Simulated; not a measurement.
Molecular dynamics on a 1×1×1 supercell (5 atoms) of BiPbO2Br (I4mm), relaxed with r2SCAN+rVV10. Forces come from PBE in a plane-wave code: Langevin thermostat and barostat (NPT), 100 K, steps of 3 fs. Classical nuclei, no spin polarisation; a few dozen steps show the first response, not equilibrium.

```yaml
crystal:
  lattice:
    - [-1.9782097357, 1.9782097357, 6.4487535823]
    - [1.9782097357, -1.9782097357, 6.4487535823]
    - [1.9782097357, 1.9782097357, -6.4487535823]
  atoms:
    - { symbol: Bi, position: [0.3414704072, 0.3414704072, 0.0] }
    - { symbol: Pb, position: [0.6527486276, 0.6527486276, 0.0] }
    - { symbol: Br, position: [0.9918765272, 0.9918765272, 0.0] }
    - { symbol: O, position: [0.756951719, 0.256951719, 0.5] }
    - { symbol: O, position: [0.256951719, 0.756951719, 0.5] }
kpoints:
  mp_grid: { grid: [4, 4, 4] }
hamiltonian:
  xc: pbe
scf:
  occupations: { method: fermi_dirac, width: 0.02 }
md:
  ensemble: npt_langevin
  temperature: 100
  timestep: 3.0
  n_steps: 40
  initial_velocities: maxwell_boltzmann
  seed: 7874
```

Command: `dft run input.yaml --threads 4 --pin off --max-ram 4608MiB --backend cpu --events-out ev --progress --plain --runs-dir out`. Wall time 2.6 min on 4 threads of Arm Neoverse N1, on a shared host, load about 0.8 per core; peak host memory 0.56 GiB.

Task: How do temperature and energy develop?

Result: The temperature starts at 80 K, is lowest at step 6 (62 K, 18 fs) and ends at 100 K. The first value is 4/5 of the setting, since velocities are drawn without the motion of the centre of mass and T is counted over all atoms.
```csv
step,t (fs),T (K),free energy F from step 0 (meV/atom),kinetic energy (meV/atom),pressure (GPa),volume (Å³/atom),largest force (eV/Å)
0,0,80,0.0,10.3,4.03,20.19,0.44
1,3,94,0.0,12.1,4.00,20.20,0.47
2,6,97,0.0,12.6,3.91,20.21,0.48
3,9,83,0.0,10.7,3.76,20.24,0.49
4,12,94,-0.2,12.2,3.56,20.29,0.49
5,15,66,-0.4,8.5,3.29,20.34,0.49
6,18,62,-0.8,8.0,3.00,20.40,0.52
7,21,75,-1.3,9.6,2.69,20.47,0.55
8,24,74,-1.9,9.6,2.34,20.54,0.55
9,27,66,-2.6,8.5,1.97,20.61,0.52
10,30,64,-3.3,8.3,1.59,20.69,0.48
11,33,72,-3.8,9.3,1.17,20.79,0.43
12,36,84,-4.1,10.8,0.73,20.89,0.37
13,39,87,-4.0,11.3,0.29,20.99,0.39
14,42,90,-3.4,11.6,-0.12,21.09,0.51
15,45,95,-2.4,12.3,-0.52,21.19,0.62
16,48,103,-0.8,13.3,-0.93,21.30,0.73
17,51,109,1.3,14.1,-1.30,21.40,0.84
18,54,88,3.6,11.4,-1.62,21.49,0.94
19,57,94,5.9,12.1,-1.88,21.56,1.01
20,60,74,7.7,9.6,-2.09,21.63,1.07
21,63,76,8.8,9.8,-2.22,21.68,1.09
22,66,89,9.5,11.5,-2.30,21.71,1.10
23,69,85,10.0,11.0,-2.36,21.74,1.11
24,72,91,9.7,11.7,-2.37,21.75,1.10
25,75,106,8.8,13.7,-2.32,21.75,1.08
26,78,139,7.5,18.0,-2.22,21.74,1.05
27,81,152,6.0,19.6,-2.08,21.72,1.00
28,84,156,4.3,20.1,-1.88,21.68,0.93
29,87,161,2.5,20.8,-1.63,21.64,0.85
30,90,187,1.1,24.1,-1.32,21.59,0.75
31,93,165,0.4,21.3,-1.01,21.53,0.66
32,96,137,0.1,17.8,-0.71,21.48,0.58
33,99,98,0.2,12.7,-0.41,21.43,0.50
34,102,99,0.1,12.8,-0.12,21.38,0.53
35,105,77,0.0,10.0,0.16,21.33,0.55
36,108,82,-0.2,10.6,0.46,21.28,0.55
37,111,79,-0.3,10.2,0.70,21.24,0.52
38,114,80,-0.5,10.3,0.92,21.20,0.49
39,117,84,-1.0,10.9,1.09,21.18,0.44
40,120,100,-1.8,13.0,1.17,21.17,0.37
```

Positions (Å) and forces (eV/Å) at step 40:
```
cell (Å): -2.010 2.010 6.552; 2.010 -2.010 6.552; 2.010 2.010 -6.552
Bi  -0.039  -0.019   4.486     0.012  -0.261   0.123
Pb   0.013  -0.094   8.608    -0.298   0.082  -0.143
Br  -0.121   0.076  12.929     0.077  -0.211   0.131
O   -0.079   1.917   3.373     0.283   0.231   0.050
O    1.961  -0.097   3.403    -0.073   0.159  -0.160
```
